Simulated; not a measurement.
# What is wrong with this input? (PdAu₃)

The input below was meant for crystalline PdAu₃, with PBE, plane waves and PAW.

```yaml
crystal:
  lattice:
    - [4.07108259, 0.0, 0.0]
    - [0.0, 4.07108259, 0.0]
    - [0.0, 0.0, 4.07108259]
  atoms:
    - { symbol: Pd, position: [0.0, 0.0, 0.0] }
    - { symbol: Au, position: [0.0, 0.5, 0.5] }
    - { symbol: Au, position: [0.5, 0.0, 0.5] }
    - { symbol: Au, position: [0.5, 0.5, 0.0] }
basis:
  ecutwfc: 130
kpoints:
  mp_grid: { grid: [10, 10, 10] }
hamiltonian:
  xc: pbe
scf:
  occupations: { method: gaussian, width: 0.1 }
output:
  forces: true
  stress: true
  eigenvalues: true
```

Output, shortened (HF is the Harris–Foulkes energy, dr2 the density residual in eV):

```text
Warning: basis.ecutwfc = 130 eV is below the records' recommended 420 eV, and the density's cutoff is lower with it unless basis.ecutrho_ratio is high enough to keep the records' density cutoff: compare with a run at a higher cutoff
Pseudopotential: Pd, paw, valence charge 18, recommended cutoff 420 eV (normal)
Pseudopotential: Au, paw, valence charge 19, recommended cutoff 420 eV (normal)
Crystal: 4 atoms, lattice volume = 67.473 Å³
Basis set: ecut = 130 eV, 251 PW (Γ), exchange–correlation on 32×32×32 points (8 copies of the dense FFT grid, shifted against one another)
Bands: 45, of which v1, the nominal top of the filled ones, is band 38 counted from 1 (37 counted from 0)
Symmetry: 48 space group operations
Space group: Pm-3m (ITA 221), of the structure as read, at distance tolerance 4.1e-5 Å
k-points: 56 of 1000
Initial density: superposition of atomic densities, corrected by the library's trained network
SCF iter   1: HF=-46142.317874 eV  Δρ=6.47e-1  dr2=2.13e2
SCF iter   2: HF=-46070.134504 eV  Δρ=3.95e-1  dr2=7.80e1
SCF iter   3: HF=-46027.914083 eV  Δρ=2.26e-2  dr2=3.16e-1
SCF iter   4: HF=-46028.018293 eV  Δρ=4.39e-3  dr2=1.86e-2
   ...
SCF iter   8: HF=-46027.982165 eV  Δρ=1.51e-4  dr2=1.12e-5
SCF iter   9: HF=-46027.982165 eV  Δρ=1.13e-4  dr2=6.61e-6
SCF iter  10: F=-46027.982166 eV  HF=-46027.982166 eV  Δρ=9.77e-6  dr2=4.85e-8
SCF 1 converged in 10 iterations: F = -46027.982166 eV  dr2 = 4.85e-8
SCF converged after 10 iterations
Free energy (F): -46027.982166 eV
E sigma→0 (E₀):  -46027.978804 eV
Entropy (-TS):   -0.006723 eV (-1.681 meV/atom)
Fermi energy:    22.323904 eV
--- Forces (eV/Å), atoms counted from 1 ---
  atom   1  Pd    -0.00000000     0.00000000     0.00000000
  atom   2  Au     0.00000000    -0.00000000    -0.00000000
  atom   3  Au     0.00000000    -0.00000000     0.00000000
  atom   4  Au     0.00000000     0.00000000    -0.00000000
--- Stress (GPa, compression-positive) ---
       27.658212       0.000000       0.000000
        0.000000      27.658212       0.000000
        0.000000       0.000000      27.658212
  P = ⅓ Tr σ = 27.6582 GPa (276.582 kbar)
```

Task: The run finished without an error. What is wrong all the same?

Result: The fault is a cutoff far under the potentials' need. The plane waves can't represent the pseudo-wavefunctions. The cure is the recommended cutoff.

Fix:

```diff
 basis:
-  ecutwfc: 130
+  ecutwfc: 420
```

The mended run converges, with no gap, a pressure of 3.40 GPa. The faulty run's energy lay 98.29 eV per atom higher.

Run times: of two timed runs behind this (PBE single point; inputs of 4 atoms), the shorter needed 1.5 s of wall time and the longer 5 s, on 2 threads (processor not recorded). The program was a development build.
